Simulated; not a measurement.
The system is TiRu.

```
Ru Ti
1.0
     3.06700    0.00000    0.00000
     0.00000    3.06700    0.00000
     0.00000    0.00000    3.06700
Ru Ti
1 1
Direct
  0.00000 0.00000 0.00000
  0.50000 0.50000 0.50000
```

| Quantity | Value |
| --- | --- |
| Program | unnamed code |
| Task | relaxation of cell and atoms |
| Functional | PBEsol |
| Potentials or basis | all-electron LAPW, scalar-relativistic |
| Basis error allowed | 0.001 eV/atom |
| k mesh | 7 × 7 × 7 |
| Occupations | fermi-dirac, width 0.05 eV |
| Spin | no spin polarisation |

At the start: volume 14.42 Å³/atom.

**Question.** How do energy, volume and symmetry change on relaxing?

**Answer.** Over 5 steps the energy falls by 3.5 meV/atom and the volume is 14.16 Å³/atom (-1.8 %); space group Pm-3m (No. 221, to 0.05 Å).

The path:
```csv
step,energy change (eV),largest force (eV/Å),volume (Å³)
1,0.0000,0.0000,28.85
2,-0.0017,0.0000,27.87
3,-0.0071,0.0000,28.33
4,-0.0071,0.0000,28.32
5,-0.0071,0.0000,28.32
```

Final structure:
```
Ru Ti
1.0
     3.04805    0.00000    0.00000
     0.00000    3.04805    0.00000
     0.00000    0.00000    3.04805
Ru Ti
1 1
Cartesian
  0.0000 0.0000 0.0000
  1.5240 1.5240 1.5240
```

Caveat: the k mesh is thin for a metal, which can move the energy by tens of meV per atom.

The PBEsol cell relaxation behind this (2 atoms in its input) took 24 s (wall time) on one thread of Arm Neoverse V1, with a peak memory of 0.28 GiB. Launch command: `dft run input.yaml --threads 1 --pin off --max-ram 3072MiB --backend cpu --events-out ev --progress --plain --runs-dir out`. The host was shared, and the program was a development build.
